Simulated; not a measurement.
# SiO₂: energy along a strain

SiO₂, P4_2/mnm, a = 4.185 Å, c = 2.669 Å. This isn't the usual stable structure of the compound. The program: r2SCAN, PAW, 500 eV, Γ-centred 6×6×8 mesh on 6 atoms, Gaussian smearing 0.05 eV; no spin polarisation. Cell vectors (Å): 4.185 0.000 0.000; 0.000 4.185 0.000; 0.000 0.000 2.669. The cell is strained by x per cent times the pattern (0 0 0 0 1 0) in the order xx yy zz yz xz xy (engineering shears), with fractional coordinates held. y is the free energy over the start, V0 = 7.792 Å³/atom. Symmetry makes y even in x. Points with a strain past 8.5 % were computed too (2) and aren't used here.

| x (%) | y (meV/atom) |
| --- | --- |
| -5.00 | 15.90 |
| 0.00 | 0.00 |
| 1.25 | 0.99 |
| 2.50 | 3.97 |
| 3.75 | 8.94 |
| 6.25 | 24.88 |
| 7.50 | ? |

Task: Fit y = c2 x² + c4 x⁴ to the other rows, get the stiffness along the pattern, and predict the missing energy.

Result: Least squares on the rows shown. y = 0.63474 x² + 5.5501×10⁻⁵ x⁴. The clamped-ion stiffness p·C·p = 2 × 6.347 eV × 160.2 / 7.792 Å³ = 261 GPa, which is C55 in these axes. At x = 7.50 the fit asked for gives 35.88 meV/atom. The run gave 35.87 meV/atom, so the fit is 0.01 meV/atom too high, a small miss on the scale of the series.

Run times: 9 of the runs behind this (r2SCAN single point; inputs of 6 atoms) needed 4.7 to 6.8 s of wall time each (median 6.6 s), on 1 to 2 threads of Intel Xeon 6975P-C (Granite Rapids) or virtual AMD Turin (Zen 5). The hosts were shared, so the times are rough. The program was a development build.
